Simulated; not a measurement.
InPt3: pressure against volume

InPt3, Pm-3m, a = 3.993 Å. The structure is a COD entry; whether it is the stable form wasn't checked. The program: PBEsol, PAW, 420 eV, Γ-centred 10×10×10 mesh on 4 atoms, Gaussian smearing 0.10 eV; no spin polarisation. Symmetry fixes shape and atoms, so the cell is only scaled; pressure is positive in compression.

| V (Å³/atom) | P (GPa) |
| --- | --- |
| 14.005 | ? |
| 14.482 | 27.63 |
| 14.960 | 16.65 |
| 15.437 | 7.53 |
| 15.915 | -0.02 |
| 16.392 | -6.25 |
| 16.869 | -11.39 |
| 17.506 | -16.82 |

Take V0 = 15.915 Å³/atom, count pressures from its P0 = -0.02 GPa, fit the third-order Birch–Murnaghan form to the other rows, and predict the missing pressure.

With the Eulerian strain f = ½[(V0/V)^(2/3) − 1] and y = (P − P0)/[3f(1 + 2f)^(5/2)], the form is the line y = B0 + 1.5 B0 (B0′ − 4) f. Rows (f, y): 0.03246, 242.6; 0.02106, 238.0; 0.01027, 232.9; -0.00975, 223.7; -0.01903, 219.4; -0.03077, 213.3. Means f = 0.0007067, y = 228.32; Σ(Δf)² = 0.003004, ΣΔfΔy = 1.391; the slope is their ratio. y = 228.0 + 463.2 f GPa, so B0 = 228.0 GPa and B0′ = 4 + 2 × (463.2)/(3 × 228.0) = 5.35. At V = 14.005, f = 0.04448, y = 248.60 and P = 41.03 GPa. The run gave 40.88 GPa, so the fit is 0.15 GPa too high, a small miss on the scale of the series.

Spin–orbit coupling is left out, which can shift energies with elements as heavy as these.

Wall-clock times with 4 atoms in the input, where recorded: PBEsol single point (7 runs), 6.2 to 10 s each on one thread; PBEsol cell relaxation, 7.3 s on 4 threads. They ran on Arm Neoverse V2. Launch command of the longest: `dft run input.yaml --threads 1 --pin off --max-ram 2560MiB --backend cpu --events-out ev --progress --plain --runs-dir out`. Each time covers all that its run computed. The hosts were shared, and the program was a development build.
